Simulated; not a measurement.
Computed with DFT PBE, scalar-relativistic, plane waves, PAW. Settings: cutoff 420 eV, Γ-centred meshes spaced at most about 0.3 Å⁻¹, and about 0.25 Å⁻¹ or finer for metals (2π included), Gaussian smearing. No spin polarisation.

All energies are static (0 K, no zero-point motion).

Question: Order these relaxed structures of SnSe by energy, lowest first, with the energy over the lowest of them.
A.

```
Sn Se
1.0
     2.14821   -6.03801    0.00000
     2.14821    6.03801    0.00000
     0.00000    0.00000    4.30368
Sn Se
2 2
Direct
  0.86969 0.13031 0.25000
  0.13031 0.86969 0.75000
  0.64317 0.35683 0.25000
  0.35683 0.64317 0.75000
```

B.

```
Sn Se
1.0
     4.17920    0.00000    0.00000
    -2.08960    3.61929    0.00000
     0.00000    0.00000    7.49051
Sn Se
2 2
Direct
  0.00000 0.00000 0.00000
  0.00000 0.00000 0.50000
  0.33333 0.66667 0.25000
  0.66667 0.33333 0.75000
```

C.

```
Sn Se
1.0
     6.16265    0.00000    0.00000
     3.05001    6.45458    0.00000
     3.05429   -0.04102    6.46899
Sn Se
4 4
Direct
  0.31354 0.77443 0.63429
  0.71893 0.22551 0.36571
  0.08499 0.63382 0.22759
  0.94678 0.36616 0.77234
  0.55224 0.63263 0.23034
  0.41580 0.36743 0.76975
  0.78268 0.77083 0.63546
  0.18504 0.22919 0.36452
```

D.

```
Sn Se
1.0
     6.67028    0.00000    0.00000
    -3.33514    5.77663    0.00000
     0.00000    0.00000    4.54370
Sn Se
3 3
Cartesian
  3.3351 0.0000 0.0000
  1.6676 2.8883 0.0000
  -1.6676 2.8883 0.0000
  0.0000 0.0000 0.0000
  0.0000 3.8511 2.2718
  3.3351 1.9255 2.2718
```

Answer: A (0 meV/atom), C (35 meV/atom), B (53 meV/atom), D (300 meV/atom). Forms: A Cmcm; C P1; B nickel arsenide type, P6_3/mmc; D P6/mmm. Counting Se atoms around Sn (those within 1.25 times the shortest such distance or 1.15 times the sum of covalent radii; a plus sign parts nearer from farther groups): A has Sn 1+4; C has Sn 3+2; B has Sn 6; D has Sn 4+2. Origin: A, reached from a measured cell (COD); B and D, invented; C, invented, then shaken at random and relaxed again. The lowest form computed isn't among them: it has the GeS type, space group Pnma (No. 62), 28.3 Å³/atom, is reached from a Materials Project cell and lies 13 meV/atom below the best shown.

For metals, differences of a few meV/atom aren't resolved. Weakly bound directions are ill-defined at this level, which has no dispersion term (Cmcm, P1), and this can change margins and order among such cells. Cells relaxed within their symmetry can be saddle points. Some types were kept out of the candidates beforehand, so the set may lack a known form.
